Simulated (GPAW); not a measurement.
# GaSe (R3m) in GPAW: single point with PBE

Aim: the single point of GaSe with PBE.

Everything below comes from runs of GPAW 26.7.0. Logs are shortened: lines on timing, memory, paths and dates and some standing lists are left out, and cuts for length are marked. The log counts tension as positive stress, the text compression.

## 1. The structure

The structure is trigonal, space group R3m (No. 160). Conventional cell: a = 3.774 Å, b = 3.774 Å, c = 26.114 Å, α = 90.00°, β = 90.00°, γ = 120.00°. Around Se (site symmetry 3m) lie 3 Ga at 2.47 Å. Se (site symmetry 3m) is surrounded by 3 Ga at 2.47 Å. Around Ga (site symmetry 3m) lie 1 Ga at 2.44 Å and 3 Se at 2.47 Å. Ga (site symmetry 3m) is surrounded by 1 Ga at 2.44 Å and 3 Se at 2.47 Å.

Measurements of this composition are mostly on another form, of space group No. 187.

## 2. Single point, PBE

run.py reads:

```python
from ase.dft.bandgap import bandgap
from ase.io import read, write
from ase.units import GPa
from gpaw import GPAW, PW

atoms = read('GaSe.xyz')

calc = GPAW(mode=PW(500),
            xc='PBE',
            kpts={'size': (7, 7, 7), 'gamma': True},
            occupations={'name': 'fermi-dirac', 'width': 0.05},
            nbands=20,
            maxiter=120,
            txt='gpaw.txt')
atoms.calc = calc
energy = atoms.get_potential_energy()
forces = atoms.get_forces()
stress = atoms.get_stress()
calc.write('gs.gpw')
write('result.traj', atoms)
print(f'Energy: {energy:.6f} eV')
print('Forces (eV/A):')
print(forces.round(4))
print('Stress (GPa):', (stress / GPa).round(3))
print('Fermi level:', round(calc.get_fermi_level(), 4), 'eV')
print(f'Gap: {bandgap(calc)[0]:.4f} eV, direct: {bandgap(calc, direct=True)[0]:.4f} eV')
```

GaSe.xyz reads:

```xyz
4
Lattice="1.8870902652 1.0895120726 8.7046986292 -1.8870902652 1.0895120726 8.7046986292 0.0000000000 -2.1790241452 8.7046986292" Properties=species:S:1:pos:R:3 pbc="T T T"
Se     0.0000000000      0.0000000000     15.0410577612
Se     0.0000000000      0.0000000000     19.7859289216
Ga     0.0000000000      0.0000000000     24.9008224579
Ga     0.0000000000      0.0000000000      1.2224906610
```

Potentials or basis: GPAW PAW data sets (gpaw-data 1.2.1), pw.

Started as:

```
OMP_NUM_THREADS=1 python run.py
```

gpaw.txt:

```text
__  _  _
 | _ |_)|_||  |
 |__||  | ||/\| - 26.7.0

Input parameters:
  mode=PW(ecut=500.0),
  kpts=MonkhorstPack(size=(7, 7, 7), gamma=True),
  maxiter=120,
  nbands=20,
  occupations=Occupations(name='fermi-dirac', width=0.05),
  xc=XC(name='PBE')

Diagonalizing LCAO Hamiltonian
Converting LCAO to pw mode

       Ga

       Se

       Se

       Ga

Atoms  # Å, Bohr magnetons
|   | symbol |        x |        y |         z |    initial magnetic moments |
|---|--------|----------|----------|-----------|-----------------------------|
| 0 |     Se | 0.000000 | 0.000000 | 15.041058 | ( 0.0000,  0.0000,  0.0000) |
| 1 |     Se | 0.000000 | 0.000000 | 19.785929 | ( 0.0000,  0.0000,  0.0000) |
| 2 |     Ga | 0.000000 | 0.000000 | 24.900822 | ( 0.0000,  0.0000,  0.0000) |
| 3 |     Ga | 0.000000 | 0.000000 |  1.222491 | ( 0.0000,  0.0000,  0.0000) |

Unit cell  # Å
| periodic |         x |         y |        z |  lengths |    angles |
|----------|-----------|-----------|----------|----------|-----------|
|      yes |  1.887090 |  1.089512 | 8.704699 | 8.973289 | 24.279965 |
|      yes | -1.887090 |  1.089512 | 8.704699 | 8.973289 | 24.279965 |
|      yes |  0.000000 | -2.179024 | 8.704699 | 8.973289 | 24.279965 |

Number of symmetries: 6
Symmetry operations  # r_c * U_cc + t_c -> r_c
|   | kind |            matrix            |
|---|------|------------------------------|
| 0 |  E   |  1, 0, 0,  0, 1, 0,  0, 0, 1 |
| 1 |  σ   |  1, 0, 0,  0, 0, 1,  0, 1, 0 |
| 2 |  σ   |  0, 1, 0,  1, 0, 0,  0, 0, 1 |
| 3 |  C3  |  0, 1, 0,  0, 0, 1,  1, 0, 0 |
| 4 |  C3  |  0, 0, 1,  1, 0, 0,  0, 1, 0 |
| 5 |  σ   |  0, 0, 1,  0, 1, 0,  1, 0, 0 |

BZ-sampling:
  Number of BZ points: 343
  Number of IBZ points: 44

  Monkhorst-Pack size: [7, 7, 7]
  Monkhorst-Pack shift: [0, 0, 0]

K-points  # in reciprocal-cell coordinates
|     |                                coordinates |     weight |
|-----|--------------------------------------------|------------|
|   0 | (  0.00000000,   0.00000000,   0.00000000) | 0.00291545 |
|   1 | (  0.14285714,   0.00000000,  -0.14285714) | 0.01749271 |
|   2 | (  0.14285714,   0.00000000,   0.00000000) | 0.01749271 |
|   3 | (  0.14285714,   0.14285714,  -0.14285714) | 0.01749271 |
|   4 | (  0.14285714,   0.14285714,   0.00000000) | 0.01749271 |
|   5 | (  0.14285714,   0.14285714,   0.14285714) | 0.00583090 |
|   6 | (  0.28571429,  -0.14285714,  -0.14285714) | 0.01749271 |
|   7 | (  0.28571429,   0.00000000,  -0.28571429) | 0.01749271 |
|   8 | (  0.28571429,   0.00000000,  -0.14285714) | 0.03498542 |
|   9 | (  0.28571429,   0.00000000,   0.00000000) | 0.01749271 |
| ... |                                            |            |
|  43 | (  0.42857143,   0.42857143,   0.42857143) | 0.00583090 |

Plane wave coefficients: 2744
Cutoff: 500.0 eV

Spin-components: 1 (collinear spins)
Bands:           20
Projectors:      20
Spin-degeneracy: 2
Datatype:        complex128

Parallelization:
  kpt:    1
  domain: 1
  band:   1

Density:
  Valence electrons: 18.0
  Components: 1
  Grid points: [48 48 48]
  Charge: 0.0  # |e|

Potential:
  Grid points: [48 48 48]

species:
  Se:
    name:    Selenium
    Z:       34.0
    valence: 6
    core:    28
    charge:  0.0  # [|e|]
    compensation charges:
      type: gauss
      rc: 0.27  # [Å]
      lmax: 2
    cutoffs:
      filter: 1.77  # [Å]
      core: 2.67  # [Å]
    projectors
    | kind |    occ | energy [eV] | rcut [Å] |
    |------|--------|-------------|----------|
    |   4s |  2.000 |     -17.277 |    0.847 |
    |   4p |  4.000 |      -6.512 |    1.005 |
    |    s |        |       9.935 |    0.847 |
    |    p |        |      20.699 |    1.005 |
    |    d |        |       0.000 |    0.847 |

    Using partial waves for Se as LCAO basis

  Ga:
    name:    Gallium
    Z:       31.0
    valence: 3
    core:    28
    charge:  0.0  # [|e|]
    compensation charges:
      type: gauss
      rc: 0.37  # [Å]
      lmax: 2
    cutoffs:
      filter: 2.06  # [Å]
      core: 4.17  # [Å]
    projectors
    | kind |    occ | energy [eV] | rcut [Å] |
    |------|--------|-------------|----------|
    |   4s |  2.000 |      -8.945 |    1.164 |
    |   4p |  1.000 |      -2.580 |    1.164 |
    |    s |        |      18.266 |    1.164 |
    |    p |        |      24.631 |    1.164 |
    |    d |        |       0.000 |    1.164 |

    Using partial waves for Ga as LCAO basis

Reference energy: -237976.407319  # eV

eigensolver:
  PPCG
  Converge bands: occupied
  niter=2

density mixing:
  MSR1-Mixer
  Pratt-step length: 0.05
  Maximum mixing coefficient: 0.75
  Old densities: 10
  SVD Regularization: 0.005
  Good broyden scale: 1.0
  Trust region scale: 1.0
  Backstep threshold: 4.0
  History deletion threshold: 6.0
  Fourier metric: weight=20.0, sigma=0.015

occupation numbers:
  Fermi-Dirac:
    width: 0.0500  # eV

poisson solver:
  ecut: 4000.0  # eV

xc functional:
  name: PBE with 2 nearest neighbor stencil

convergence criteria:
- Maximum [total energy] change in last 3 cyles: 0.0005 eV / valence electron
- Maximum integral of absolute [dens]ity change: 0.0001 electrons / valence electron
- Maximum integral of absolute [eigenst]ate change: 4e-08 eV^2 / valence electron
maximum number of iterations: 120

SCF iterations
|iter     | |      energy | eigst |  dens |
|---------|-|-------------|-------|-------|
|iter:   1| |  -15.300272 | -0.50 |       |
|iter:   2| |  -15.275288 | -2.39 | -0.98 |
|iter:   3| |  -15.206591 | -2.20 | -1.01 |
|iter:   4| |  -15.203529 | -2.36 | -1.45 |
|iter:   5| |  -15.145522 | -3.03 | -1.54 |
|iter:   6| |  -15.145971 | -4.70 | -2.27 |
|iter:   7| |  -15.146041c| -5.68 | -2.83 |
|iter:   8| |  -15.146045c| -6.83 | -3.52 |
|iter:   9| |  -15.146045c| -7.95c| -4.12c|

Converged in 9 steps
Energy contributions relative to reference atoms: (reference = -237976.407319)

Energy contributions:
  Kinetic:          42.427347
  Coulomb:         -38.287609
  Zero:             -0.009455
  External:          0.000000
  Xc:              -19.276329
  Entropy:          -0.000000
  Spinorbit:         0.000000
  ----------------------------
  Free energy:     -15.146045
  Extrapolated:    -15.146045

dipole moment: (-0.000000, -0.000000, 20.306530)  # |e|*Ang

Fermi level: 4.150
Eigenvalues  # (at kpt = [0.000, 0.000, 0.000])
| band index |      eig [eV] | occ [0-2] |
|------------|---------------|-----------|
|          0 |       -10.350 |     2.000 |
|          1 |       -10.146 |     2.000 |
|          2 |        -3.076 |     2.000 |
|          3 |        -0.057 |     2.000 |
|          4 |         2.394 |     2.000 |
|          5 |         2.394 |     2.000 |
[... 9 lines left out ...]
|         15 |        10.130 |     0.000 |
|         16 |        10.380 |     0.000 |
|        ... |               |           |
|         19 |        13.096 |     0.000 |

Gap: 1.454 eV
Transition (v -> c):
  (s=0, k=43, n=8, [0.43, 0.43, 0.43]) -> (s=0, k=43, n=9, [0.43, 0.43, 0.43])
No difference between direct/indirect transitions

Forces  # eV/Ang
|       x |        y |        z |
|---------|----------|----------|
| 0.00000 |  0.00000 | -0.38113 |  # Se   0
| 0.00000 | -0.00000 |  0.38919 |  # Se   1
| 0.00000 |  0.00000 |  0.11082 |  # Ga   2
| 0.00000 | -0.00000 | -0.11820 |  # Ga   3

Stress tensor  # eV/Ang^3
|         x |         y |         z |
|-----------|-----------|-----------|
| -0.015239 |  0.000000 | -0.000000 |
| -0.000000 | -0.015239 | -0.000000 |
| -0.000000 | -0.000000 | -0.015187 |

# Writing to gs.gpw (mode='')
```

Wall time 3.2 min (1 thread of Arm Neoverse V1, shared host); peak memory 0.33 GiB.

Results:

```yaml
Free_energy: -15.1460 eV
Pressure: 2.4 GPa
Largest_force: 0.389 eV/Å
Band_gap_on_the_k_mesh: 1.45 eV, direct
```

Forces on the atoms (eV/Å):
```
Se   0.000  0.000 -0.381
Se   0.000  0.000  0.389
Ga   0.000  0.000  0.111
Ga   0.000  0.000 -0.118
```

Caveat: the cutoff is short for stress and forces, so pressures can be off by a GPa or more; an odd mesh through Γ misses points on the zone boundary, where band edges often lie; the program warned that so skewed a cell can give wrong results.
